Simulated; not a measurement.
Method: DFT PBE+D3(BJ), scalar-relativistic, plane waves, PAW. Settings: cutoff 420 eV, Γ-centred meshes spaced at most about 0.3 Å⁻¹ (2π included), Gaussian smearing. No spin polarisation.

All energies are static (0 K, no zero-point motion).

Two relaxed structures of PbI2:

A. Space group R-3m (No. 166), trigonal, a = 4.556 Å, c = 63.004 Å. Around Pb on a site of symmetry 3m lie 6 I at 3.24 Å; around Pb on a site of symmetry -3m lie 6 I at 3.24 Å; I on its first site is surrounded by 3 Pb at 3.24 Å; I on its second site has 3 Pb at 3.24 Å; around I on its third site lie 3 Pb at 3.24 Å.

B. Space group I4/mmm (No. 139), tetragonal, a = 6.232 Å, c = 8.301 Å. Pb has 4 I at 3.12 Å; I is surrounded by 2 Pb at 3.12 Å.

Problem. Which would you expect to be lower, and how large is the difference?

Solution. A is lower, by 0.40 eV/atom. A has space group R-3m (No. 166), 41.9 Å³/atom and a gap of 2.20 eV on its mesh; B has space group I4/mmm (No. 139), 53.7 Å³/atom and a gap of 0.87 eV. Counting I atoms around Pb (those within 1.25 times the shortest such distance or 1.15 times the sum of covalent radii), A has Pb 6 and B has Pb 4. Origin: A, reached from a Materials Project cell; B, invented.

Spin–orbit coupling, which can matter for I and Pb, is left out. Kohn–Sham gaps at this level usually fall short of measured ones. The missing spin–orbit coupling can work the other way here. Cells relaxed within their symmetry can be saddle points.
